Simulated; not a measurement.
Input and command of a calculation (plane waves; scalar-relativistic PAW potentials unless the input names others):

```yaml
crystal:
  lattice:
    - [3.8916031254, 0.0, 0.0]
    - [0.0, 3.8916031254, 0.0]
    - [0.0, 0.0, 3.8916031254]
  atoms:
    - { symbol: Nb, position: [0.0, 0.0, 0.0] }
    - { symbol: Rh, position: [0.0, 0.5, 0.5] }
    - { symbol: Rh, position: [0.5, 0.0, 0.5] }
    - { symbol: Rh, position: [0.5, 0.5, 0.0] }
basis:
  ecutwfc: 420
kpoints:
  mp_grid: { grid: [12, 12, 12] }
hamiltonian:
  xc: pbe
scf:
  occupations: { method: gaussian, width: 0.1 }
  max_iter: 75
output:
  forces: true
  eigenvalues: true
  stress: true
total_charge: -4
```

```bash
dft run input.yaml --threads 4 --pin off --max-ram 9216MiB --backend cpu --events-out ev --progress --plain --runs-dir out
```

Abridged log:
```
Basis set: ecut = 420 eV, 1189 PW (Γ), exchange–correlation on 54×54×54 points (8 copies of the dense FFT grid, shifted against one another)
Bands: 41, of which v1, the nominal top of the filled ones, is band 34 counted from 1 (33 counted from 0)
Symmetry: 48 space group operations
k-points: 84 of 1728
SCF iter   1: F=—  HF=-23695.550247 eV  |F-HF|=—  |Δ(HF+E_count)|=         —  Δρ=3.89e-1  dr2=1.28e2  ethr=1.77e-3  ⟨swp⟩=6.1  Hψ=12855  notcnv=0
SCF iter   2: F=—  HF=-23676.603982 eV  |F-HF|=—  |Δ(HF+E_count)|=    1.89e1  Δρ=1.50e-1  dr2=2.27e1  ethr=1.77e-3  ⟨swp⟩=4.0  Hψ=9056  notcnv=0  defer=99
SCF iter   3: F=—  HF=-23674.443404 eV  |F-HF|=—  |Δ(HF+E_count)|=    2.16e0  Δρ=4.69e-2  dr2=8.64e-1  ethr=1.77e-3  ⟨swp⟩=3.1  Hψ=7675  notcnv=0  defer=84
SCF iter   4: F=—  HF=-23674.456840 eV  |F-HF|=—  |Δ(HF+E_count)|=   1.34e-2  Δρ=1.52e-2  dr2=2.86e-1  ethr=1.27e-3  ⟨swp⟩=2.3  Hψ=6664  notcnv=0  defer=82
SCF iter   5: F=—  HF=-23674.434565 eV  |F-HF|=—  |Δ(HF+E_count)|=   2.23e-2  Δρ=9.21e-3  dr2=9.70e-2  ethr=4.21e-4  ⟨swp⟩=1.0  Hψ=3389  notcnv=0  defer=82
SCF iter   6: F=—  HF=-23674.423445 eV  |F-HF|=—  |Δ(HF+E_count)|=   1.11e-2  Δρ=3.04e-3  dr2=9.85e-3  ethr=1.43e-4  ⟨swp⟩=1.0  Hψ=3362  notcnv=0  defer=82
SCF iter   7: F=—  HF=-23674.422256 eV  |F-HF|=—  |Δ(HF+E_count)|=   1.19e-3  Δρ=1.66e-4  dr2=1.85e-5  ethr=1.45e-5  ⟨swp⟩=2.1  Hψ=4123  notcnv=0  defer=82
SCF iter   8: F=—  HF=-23674.422274 eV  |F-HF|=—  |Δ(HF+E_count)|=   1.74e-5  Δρ=4.72e-5  dr2=1.53e-6  ethr=2.73e-8  ⟨swp⟩=2.5  Hψ=6175  notcnv=0  defer=82
SCF iter   9: F=-23674.422273 eV  HF=-23674.422273 eV  |F-HF|=4.85e-8  |Δ(HF+E_count)|=   2.31e-7  Δρ=9.21e-6  dr2=6.14e-8  ethr=1.47e-10  ⟨swp⟩=9.0  Hψ=15373  notcnv=0
SCF 1 converged in 9 iterations: F = -23674.422273 eV  dr2 = 6.14e-8
SCF converged after 9 iterations
Free energy (F): -23674.422273 eV
Harris-Foulkes:  -23674.422273 eV  (|F-HF|=4.85e-8)
Internal energy: -23674.391696 eV  (E = F + TS)
E sigma→0 (E₀):  -23674.406985 eV
Entropy (-TS):   -0.030578 eV (-7.644 meV/atom)
Fermi energy:    22.934087 eV
--- Forces (eV/Å), atoms counted from 1 ---
  atom   1  Nb     0.00000000     0.00000000     0.00000000
  atom   2  Rh     0.00000000     0.00000000     0.00000000
  atom   3  Rh     0.00000000     0.00000000     0.00000000
  atom   4  Rh     0.00000000     0.00000000     0.00000000
--- Stress (GPa, compression-positive) ---
      -14.929380       0.000000       0.000000
        0.000000     -14.929380       0.000000
        0.000000       0.000000     -14.929380
  P = ⅓ Tr σ = -14.9294 GPa (-149.294 kbar)
```

Q: What should be changed?

A: The fault is a net charge on a solid that should be neutral, 4 electrons a cell too many, offset by a uniform background, so that energy and pressure hang on that convention (total_charge: not typed → -4, the first being the value of the sound run). Setting it back cures it. The run converged all the same, with a total energy on another zero, pressure -14.93 GPa (with the neutralising background of the charged cell), largest force 0.000 eV/Å, no gap on the mesh, so convergence alone doesn't show that an input is right. A reference run on usual settings, whose relaxation ended at this geometry, converged, and the end of its own relaxation has pressure 0.00 GPa, largest force 0.000 eV/Å, no gap on the mesh.

The run took 3.4 s on 4 threads of AMD EPYC 7R43 64-Core Processor (Zen 3) (shared host), peak memory 0.51 GiB.